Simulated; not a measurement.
# FeS: further runs on the relaxed cell

Aim: for FeS, see whether it has a gap, which orbitals make up the states near it and how charge is shared and compare with the cell as listed.

Computed with an electronic-structure code (DFT PBE+D3(BJ), scalar-relativistic, plane waves, PAW, unless a step's input says otherwise).

4 further runs of the same task are left out: 2 that didn't finish, 2 set aside as unsound or not needed.

### 1 Starting point

The structure is tetragonal, space group P4/nmm (No. 129). The conventional cell has a = 3.566 Å, b = 3.566 Å, c = 4.865 Å, α = 90.00°, β = 90.00°, γ = 90.00°. Fe (site symmetry -4m2) has 4 S at 2.16 Å as nearest neighbours. S (site symmetry 4mm) has 4 Fe at 2.16 Å as nearest neighbours.

Structure file:

```
CELL_PARAMETERS angstrom
3.56578 0.00000 0.00000
0.00000 3.56578 0.00000
0.00000 0.00000 4.86531
ATOMIC_POSITIONS crystal
Fe 0.00000 0.00000 0.00000
Fe 0.50000 0.50000 0.00000
S 0.00000 0.50000 0.24913
S 0.50000 0.00000 0.75087
```

This cell was relaxed beforehand with the same method: volume 15.47 Å³/atom, gap on the mesh none (metal).

### 2 Electronic structure at the relaxed geometry

input.yaml

```yaml
crystal:
  lattice:
    - [3.5657778703, 0.0, 0.0]
    - [0.0, 3.5657778703, 0.0]
    - [0.0, 0.0, 4.8653089093]
  atoms:
    - { symbol: Fe, position: [0.0, 0.0, 0.0] }
    - { symbol: Fe, position: [0.5, 0.5, 0.0] }
    - { symbol: S, position: [0.0, 0.5, 0.249134969] }
    - { symbol: S, position: [0.5, 0.0, 0.750865031] }
basis:
  ecutwfc: 420
kpoints:
  mp_grid: { grid: [12, 12, 10] }
  band_path:
    path:
      - [[0.0, 0.0, 0.0], [0.0, 0.5, 0.0], [0.5, 0.5, 0.0], [0.0, 0.0, 0.0], [0.0, 0.0, 0.5], [0.0, 0.5, 0.5], [0.5, 0.5, 0.5], [0.0, 0.0, 0.5]]
      - [[0.0, 0.5, 0.0], [0.0, 0.5, 0.5]]
      - [[0.5, 0.5, 0.0], [0.5, 0.5, 0.5]]
    npoints: 14
hamiltonian:
  xc: pbe
  dispersion: d3bj
scf:
  occupations: { method: gaussian, width: 0.1 }
  n_extra_bands: 10
output:
  forces: true
  stress: true
  eigenvalues: true
  populations: true
  dos: { projected: true, de: 0.02, nscf_kmesh: { grid: [18, 18, 15] } }
  bader: true
```

Command:

```console
$ dft run input.yaml --threads 1 --pin off --max-ram 2560MiB --backend cpu --events-out ev --progress --plain --runs-dir out
```

Log:

```text
Warning: RAYON_NUM_THREADS=1 ignored (pool sized by the plan → 1); use --threads N
scf.n_extra_bands = 10 over 22 filled bands (N_el = 44.0): the run solves 32 bands
Engine: dft, x86_64-unknown-linux-gnu
Pseudopotentials: kind: paw
Pseudopotential: Fe, paw, valence charge 16, recommended cutoff 420 eV (normal), Fe.paw
Pseudopotential: S, paw, valence charge 6, recommended cutoff 420 eV (normal), S.paw
Functional definition: PBE
  parameter kappa = 0.804
  parameter beta = 0.06672455060314922
  exchange = pbe_x(kappa = kappa, mu = beta*pi^2/3)
  correlation = pbe_c(beta = beta)
Crystal: 4 atoms, lattice volume = 61.861 Å³
Basis set: ecut = 420 eV, 1205 PW (Γ), exchange–correlation on 48×48×72 points (8 copies of the dense FFT grid, shifted against one another)
Bands: 32, of which v1, the nominal top of the filled ones, is band 22 counted from 1 (21 counted from 0)
Symmetry: 16 space group operations
Space group: P4/nmm (ITA 129), of the structure as read, at distance tolerance 4.0e-5 Å
k-points: 168 of 1440
Non-local potential: Fe, projectors of the file, l = 0: 3, l = 1: 2, l = 2: 3, l = 3: 1
Non-local potential: S, projectors of the file, l = 0: 2, l = 1: 2, l = 2: 2
PAW form: soft (Blöchl's): semilocal exchange-correlation on the pseudo side does not see the compensation charge
PAW one-centre angular grid: Fe, 590 points (default); XC on 64 Gauss nodes
PAW one-centre angular grid: S, 110 points (default); XC on 64 Gauss nodes
Initial density: superposition of atomic densities (neutral atoms: chi_scale 0, normalization atom), corrected by the library's trained network
Initial wavefunctions: pseudopotential atomic-orbital guess
Functional: x = pbe(κ = 0.804, μ = 0.2195149727645171), c = pbe(β = 0.06672455060314922)
SCF iter   1: F=—  HF=-10768.374444 eV  |F-HF|=—  |Δ(HF+E_count)|=         —  Δρ=6.56e-3  dr2=1.05e-2  ethr=1.77e-3  ⟨swp⟩=5.3  Hψ=23484  notcnv=0  defer=201
preconditioner: auto → LDOS  [metal: Δε(μ)=0.006 eV  Ē_g=9.874 eV  σ=0.100 eV  W_gap=0.03  n_scr=18 (ndim 8)  ℏωp=25.0 eV  f_vac=0.026  D(μ)=2.15/eV (n_scr^D=18)  β→1.0]
SCF iter   2: F=—  HF=-10768.376422 eV  |F-HF|=—  |Δ(HF+E_count)|=   1.98e-3  Δρ=6.68e-3  dr2=1.59e-2  ethr=2.38e-5  ⟨swp⟩=2.0  Hψ=11221  notcnv=0  defer=700
SCF iter   3: F=—  HF=-10768.371751 eV  |F-HF|=—  |Δ(HF+E_count)|=   4.67e-3  Δρ=2.88e-3  dr2=4.16e-3  ethr=2.38e-5  ⟨swp⟩=2.0  Hψ=8670  notcnv=0  defer=700
SCF iter   4: F=—  HF=-10768.371184 eV  |F-HF|=—  |Δ(HF+E_count)|=   5.67e-4  Δρ=3.84e-4  dr2=3.73e-5  ethr=9.46e-6  ⟨swp⟩=2.0  Hψ=5422  notcnv=0  defer=700
SCF iter   5: F=—  HF=-10768.371216 eV  |F-HF|=—  |Δ(HF+E_count)|=   3.21e-5  Δρ=5.01e-5  dr2=1.40e-6  ethr=8.49e-8  ⟨swp⟩=2.5  Hψ=8100  notcnv=0  defer=700
SCF iter   6: F=-10768.371216 eV  HF=-10768.371216 eV  |F-HF|=1.80e-8  |Δ(HF+E_count)|=   2.75e-8  Δρ=1.53e-5  dr2=7.65e-8  ethr=2.27e-10  ⟨swp⟩=8.3  Hψ=29080  notcnv=0
SCF 1 converged in 6 iterations: F = -10768.371216 eV  dr2 = 7.65e-8
NSCF: frozen V_eff on 129 k-points
NSCF: frozen V_eff on 440 k-points
SCF converged after 6 iterations
Free energy (F): -10768.371216 eV
Harris-Foulkes:  -10768.371216 eV  (|F-HF|=1.80e-8)
Internal energy: -10768.360411 eV  (E = F + TS)
E sigma→0 (E₀):  -10768.365814 eV
Entropy (-TS):   -0.010805 eV (-2.701 meV/atom)
Fermi energy:    10.959565 eV
--- Per-component energies (eV) ---
  E_band       = -630.251218
  E_kinetic    = 931.770780
  E_local      = -7350.164274  (includes V_loc(G=0)·N_el)
  E_nonlocal   = 488.443274
  E_hartree    = 3194.283042
  E_xc         = -433.758398
  E_vxc        = -483.722939  (∫ρ·V_xc dr)
  E_paw        = -3931.373792  (= ΣΔE_a)
  E_vpaw       = -605.136825  (= ΣTr[D̂ρ^β])
  E_aug_tail   = 0.001678  (compensation charges beyond the density's cutoff)
  E_ewald      = -3666.267259
  E_disp       = -1.295460  (pairwise vdW)
  E_smearing   = -0.010805  (= −TS)
  E_closure    = 0.000000  (closes the sum)
  Σ components = -10768.371216   (vs F -10768.371216, Δ=0.00e0)
--- Forces (eV/Å), atoms counted from 1 ---
  atom   1  Fe     0.00000000     0.00000000     0.00000000
  atom   2  Fe     0.00000000     0.00000000     0.00000000
  atom   3  S      0.00000000     0.00000000    -0.00203497
  atom   4  S      0.00000000     0.00000000     0.00203497
  max |Σ_I F_I| component: 0.00e0 eV/Å
--- Stress (GPa, compression-positive) ---
        0.005619       0.000000       0.000000
        0.000000       0.005619       0.000000
        0.000000       0.000000       0.007780
  P = ⅓ Tr σ = 0.0063 GPa (0.063 kbar)
--- Band table (eV; the first three rows and the last of 168) ---
  k-point 0: bands = ["-75.8550", "-75.8003", "-42.1611", "-42.1611", "-41.9428", "-41.9428", "-41.7662", "-41.7098", "-4.3259", "-2.6135", "4.5046", "6.0331", "6.0913", "6.0913", "6.7727", "6.7727", "7.6606", "10.2056", "10.7090", "10.9329", "11.2199", "11.2199", "11.9511", "12.1048", "13.7816", "13.7816", "14.8647", "16.4871", "17.1850", "18.5754", "18.5754", "18.8245"]
  k-point 1: bands = ["-75.8550", "-75.8003", "-42.1611", "-42.1611", "-41.9428", "-41.9428", "-41.7662", "-41.7098", "-4.2970", "-2.6545", "4.5158", "6.0199", "6.0589", "6.0589", "6.8120", "6.8120", "7.6611", "10.2198", "10.7149", "10.9325", "11.2329", "11.2329", "11.9511", "12.0622", "13.7263", "13.7263", "15.0602", "16.5114", "17.1589", "18.6782", "18.6782", "18.7682"]
  k-point 2: bands = ["-75.8550", "-75.8003", "-42.1611", "-42.1611", "-41.9428", "-41.9428", "-41.7662", "-41.7098", "-4.2140", "-2.7690", "4.5487", "5.9798", "5.9869", "5.9869", "6.9023", "6.9023", "7.6623", "10.2579", "10.7141", "10.9313", "11.2697", "11.2697", "11.9511", "12.0087", "13.5829", "13.5829", "15.5532", "16.5850", "17.0840", "18.6353", "18.9677", "18.9677"]
  k-point 167: bands = ["-75.8272", "-75.8272", "-42.1953", "-42.1953", "-41.9200", "-41.9200", "-41.7367", "-41.7367", "-2.6286", "-2.6286", "4.5742", "4.5742", "6.0921", "6.0921", "7.1512", "7.1512", "9.0609", "9.0609", "9.1157", "9.1157", "10.1327", "10.1327", "10.5957", "10.5957", "12.2803", "12.2803", "18.2079", "18.2079", "20.1780", "20.1780", "20.7760", "20.7760"]
--- Löwdin populations: 4 sites ---
  site symbol       q [e]
     0     Fe     15.6945
     1     Fe     15.6945
     2      S      6.0185
     3      S      6.0185
  spilling = 0.013045 (of n_electrons = 44.000000)
--- Bader charges: 4 sites ---
  site symbol  charge [e]  shift [e]
     0     Fe      0.5703     0.0052
     1     Fe      0.5703     0.0052
     2      S     -0.5703     0.0052
     3      S     -0.5703     0.0052
  estimated error of the sums over rays = 3.9e-4 e
```

It took 61 s on 1 thread of Intel Xeon Platinum 8559C (Emerald Rapids), shared host; peak memory 0.77 GiB.

By site:

```csv
atom,Löwdin electrons,Bader charge (e),Bader volume (Å³)
Fe1,15.69,+0.57,10.8
Fe2,15.69,+0.57,10.8
S3,6.02,-0.57,20.2
S4,6.02,-0.57,20.2
```

The Löwdin counts miss 0.57 of the 44 electrons, which the atomic orbitals do not span, so they are no charges.

From bands.tsv, the levels nearest the Fermi level at the path's corners, in eV from the Fermi level:

```
point  band 19  band 20  band 21  band 22  band 23  band 24  band 25  band 26
    Γ    -0.25    -0.03     0.26     0.26     0.99     1.15     2.82     2.82
    X    -1.48    -1.48    -0.73    -0.73     1.28     1.28     1.79     1.79
    M    -2.20    -2.20    -0.36    -0.36    -0.27    -0.27     1.17     1.17
    Γ    -0.25    -0.03     0.26     0.26     0.99     1.15     2.82     2.82
    Z    -0.33    -0.03     0.43     0.43     0.99     1.18     2.25     2.25
    R    -1.30    -1.30    -0.96    -0.96     1.89     1.89     1.98     1.98
    A    -1.84    -1.84    -0.83    -0.83    -0.36    -0.36     1.32     1.32
    Z    -0.33    -0.03     0.43     0.43     0.99     1.18     2.25     2.25
    X    -1.48    -1.48    -0.73    -0.73     1.28     1.28     1.79     1.79
    R    -1.30    -1.30    -0.96    -0.96     1.89     1.89     1.98     1.98
    M    -2.20    -2.20    -0.36    -0.36    -0.27    -0.27     1.17     1.17
    A    -1.84    -1.84    -0.83    -0.83    -0.36    -0.36     1.32     1.32
```

States per cell in windows of 1 eV, from dos.tsv and pdos.tsv (zero at the Fermi level):

| from | to | total | Fe 3d | S 3p |
| --- | --- | --- | --- | --- |
| -6 | -5 | 2.08 | 0.55 | 1.33 |
| -5 | -4 | 6.18 | 2.06 | 3.81 |
| -4 | -3 | 1.35 | 0.49 | 0.78 |
| -3 | -2 | 2.00 | 1.82 | 0.05 |
| -2 | -1 | 3.49 | 3.06 | 0.25 |
| -1 | 0 | 6.27 | 5.60 | 0.42 |
| 0 | 1 | 1.63 | 1.12 | 0.41 |
| 1 | 2 | 5.07 | 3.20 | 1.55 |
| 2 | 3 | 1.28 | 0.62 | 0.61 |
| 3 | 4 | 0.00 | 0.00 | 0.00 |
| 4 | 5 | 0.09 | 0.00 | 0.01 |
| 5 | 6 | 1.07 | 0.06 | 0.11 |

Below -6 eV lie 23 or so more states.

### 3 The cell as listed, for comparison

input.yaml

```yaml
crystal:
  lattice:
    - [3.6735, 0.0, 0.0]
    - [0.0, 3.6735, 0.0]
    - [0.0, 0.0, 5.0328]
  atoms:
    - { symbol: Fe, position: [0.0, 0.0, 0.0] }
    - { symbol: Fe, position: [0.5, 0.5, 0.0] }
    - { symbol: S, position: [0.0, 0.5, 0.2602] }
    - { symbol: S, position: [0.5, 0.0, 0.7398] }
basis:
  ecutwfc: 420
kpoints:
  mp_grid: { grid: [12, 12, 8] }
hamiltonian:
  xc: pbe
  dispersion: d3bj
scf:
  occupations: { method: gaussian, width: 0.1 }
output:
  forces: true
  stress: true
  eigenvalues: true
  populations: true
```

Command:

```console
$ dft run input.yaml --threads 1 --pin off --max-ram 2560MiB --backend cpu --events-out ev --progress --plain --runs-dir out
```

Log (excerpt; [...] marks lines left out):

```text
Warning: RAYON_NUM_THREADS=1 ignored (pool sized by the plan → 1); use --threads N
[...]
[... 4 set-up lines as earlier in the session ...]
[...]
Crystal: 4 atoms, lattice volume = 67.916 Å³
Basis set: ecut = 420 eV, 1329 PW (Γ), exchange–correlation on 50×50×72 points (8 copies of the dense FFT grid, shifted against one another)
Bands: 27, of which v1, the nominal top of the filled ones, is band 22 counted from 1 (21 counted from 0)
[... 1 set-up line as earlier in the session ...]
Space group: P4/nmm (ITA 129), of the structure as read, at distance tolerance 4.1e-5 Å
k-points: 140 of 1152
[...]
SCF iter   1: F=—  HF=-10767.968226 eV  |F-HF|=—  |Δ(HF+E_count)|=         —  Δρ=4.34e-3  dr2=3.64e-3  ethr=1.77e-3  ⟨swp⟩=5.1  Hψ=15705  notcnv=0
[...]
SCF converged after 7 iterations
Free energy (F): -10767.968143 eV
[...]
E sigma→0 (E₀):  -10767.960939 eV
Entropy (-TS):   -0.014408 eV (-3.602 meV/atom)
Fermi energy:    9.587979 eV
[...]
--- Forces (eV/Å), atoms counted from 1 ---
  atom   1  Fe     0.00000000     0.00000000     0.00000000
  atom   2  Fe     0.00000000     0.00000000    -0.00000000
  atom   3  S      0.00000000     0.00000000    -1.98742268
  atom   4  S      0.00000000     0.00000000     1.98742268
[...]
--- Stress (GPa, compression-positive) ---
      -14.440185       0.000000       0.000000
        0.000000     -14.440185       0.000000
        0.000000       0.000000     -12.472150
  P = ⅓ Tr σ = -13.7842 GPa (-137.842 kbar)
--- Band table (eV; the first three rows and the last of 140) ---
[... band rows left out ...]
[...]
--- Löwdin populations: 4 sites ---
  site symbol       q [e]
     0     Fe     15.6185
     1     Fe     15.6185
     2      S      6.1198
     3      S      6.1198
  spilling = 0.011894 (of n_electrons = 44.000000)
```

Wall time 9 s (1 thread of Intel Xeon Platinum 8559C (Emerald Rapids), shared host); peak memory 0.51 GiB.

Per atom:

```csv
atom,Löwdin electrons
Fe1,15.62
Fe2,15.62
S3,6.12
S4,6.12
```

The Löwdin counts miss 0.52 of the 44 electrons, which the atomic orbitals do not span, so they are no charges.

### 4 The listed cell with its atoms relaxed

Changes to input.yaml since step 3:

```diff
@@ -23,2 +23,5 @@
   eigenvalues: true
-  populations: true
+relax:
+  adjacent_minimum: "off"
+  f_tol: 0.01
+  max_steps: 40
```

Command:

```console
$ dft run input.yaml --threads 1 --pin off --max-ram 2560MiB --backend cpu --events-out ev --progress --plain --runs-dir out
```

Log (excerpt; [...] marks lines left out):

```text
Warning: output.stress: scf.convergence.dr2_threshold = 1e-7 eV (the SCF's general default) is looser than the 4e-10 eV advised for a printed stress (1e-10 eV for each atom of the cell: 4). What an SCF threshold leaves in a stress goes as its square root, and in the free energy as the [...]
Warning: RAYON_NUM_THREADS=1 ignored (pool sized by the plan → 1); use --threads N
[...]
[... 4 set-up lines as earlier in the session ...]
[...]
Crystal: 4 atoms, lattice volume = 67.916 Å³
Basis set: ecut = 420 eV, 1329 PW (Γ), exchange–correlation on 50×50×72 points (8 copies of the dense FFT grid, shifted against one another)
Bands: 27, of which v1, the nominal top of the filled ones, is band 22 counted from 1 (21 counted from 0)
[... 2 set-up lines as earlier in the session ...]
k-points: 140 of 1152
[...]
Free energy (F): -10768.260932 eV
[...]
E sigma→0 (E₀):  -10768.256344 eV
Entropy (-TS):   -0.009175 eV (-2.294 meV/atom)
Fermi energy:    9.563761 eV
[...]
--- Forces (eV/Å), atoms counted from 1 ---
  atom   1  Fe     0.00000000     0.00000000    -0.00000000
  atom   2  Fe     0.00000000     0.00000000    -0.00000000
  atom   3  S      0.00000000     0.00000000    -0.00078440
  atom   4  S      0.00000000     0.00000000     0.00078440
[...]
--- Stress (GPa, compression-positive) ---
       -7.475925       0.000000       0.000000
        0.000000      -7.475925       0.000000
        0.000000       0.000000      -1.722829
  P = ⅓ Tr σ = -5.5582 GPa (-55.582 kbar)
--- Band table (eV; the first three rows and the last of 140) ---
[... band rows left out ...]
[...]
--- Relaxed structure (5 steps of the walk, 5 accepted, 0 SCFs on fresh bases) ---
  F+E_penalty+E_count = -10768.26093188 eV   max|allowed force component| = 7.844e-4 eV/Å
  atoms:
    - { symbol: Fe, position: [-3.082172747276514e-35, 2.252750845185492e-36, -6.89367141939599e-19] }
    - { symbol: Fe, position: [0.5, 0.5, -6.89367141939599e-19] }
    - { symbol: S, position: [3.1026523004145637e-35, 0.5, 0.23232422524130508] }
    - { symbol: S, position: [0.5, 3.0719329707074887e-36, 0.7676757747586948] }
```

Wall time 35 s (1 thread of Intel Xeon Platinum 8559C (Emerald Rapids), shared host); peak memory 0.54 GiB.

Relaxation path:

| step | E - E(step 1) (eV/cell) | largest force component (eV/Å) |
| --- | --- | --- |
| 1 | 0.0000 | 1.9873 |
| 2 | -0.2394 | 0.9020 |
| 3 | -0.2920 | 0.1110 |
| 4 | -0.2928 | 0.0005 |
| 5 | -0.2928 | 0.0008 |

Step 1 is the start.

### 5 The same system, input altered

Changes to input.yaml since step 4:

```diff
@@ -11,3 +11,3 @@
 basis:
-  ecutwfc: 420
+  ecutwfc: "520 ev"
 kpoints:
@@ -19,6 +19,7 @@
   occupations: { method: gaussian, width: 0.1 }
+  max_iter: 80
 output:
   forces: true
+  eigenvalues: true
   stress: true
-  eigenvalues: true
 relax:
```

Command:

```console
$ dft run input.yaml --threads 1 --pin off --max-ram 2560MiB --backend cpu --events-out ev --progress --plain --runs-dir out
```

Log:

```text
Error: YAML parse error: error: line 12 column 12: unknown unit factor `ev` — a unit is read by its exact case: `eV` is a unit here, `ev` is not
  --> <input>:12:12
   |
10 |     - { symbol: S, position: [0.5, 0.0, 0.7398] }
11 | basis:
12 |   ecutwfc: "520 ev"
   |            ^ unknown unit factor `ev` — a unit is read by its exact case: `eV` is a unit here, `ev` is not
13 | kpoints:
14 |   mp_grid: { grid: [12, 12, 8] }
   |
```

It took 0.02 s on 1 thread of Intel Xeon Platinum 8559C (Emerald Rapids), shared host; peak memory 0.05 GiB.

### 6 Why it ended so

Nothing was computed: the input was turned down at the start. It says: «line 12 column 12: unknown unit factor `ev` — a unit is read by its exact case: `eV` is a unit here, `ev` is not»

The suspect setting: basis.ecutwfc is 520 ev. A slip in the unit of the value.


### 7 What came out

```
                                        quantity                                                               value
                                             gap                                                        none (metal)
                       states at the Fermi level                                                1.76 per eV per cell
                                   Bader charges                                                 Fe +0.57, S -0.57 e
                                     listed cell  101.2 meV/atom above the relaxed cell, -13.8 GPa, gap none (metal)
                      listed cell, atoms relaxed    27.4 meV/atom above the relaxed cell, -5.6 GPa, gap none (metal)
step 5, run with ecutwfc 520 ev (against step 4)                                                             refused
```

**Reading.** Bands cross the Fermi level: a metal at this level of theory. Of the projected weight within 0.25 eV of the Fermi level, the largest part is Fe 3d (86 %). Bader charges reach 0.6 e, so charge transfer in this metal is moderate. Held at the listed cell, the crystal is under -5.6 GPa and lies 27.4 meV/atom higher. The final runs have no spin polarisation, so no magnetic state was tried and one may lie lower.
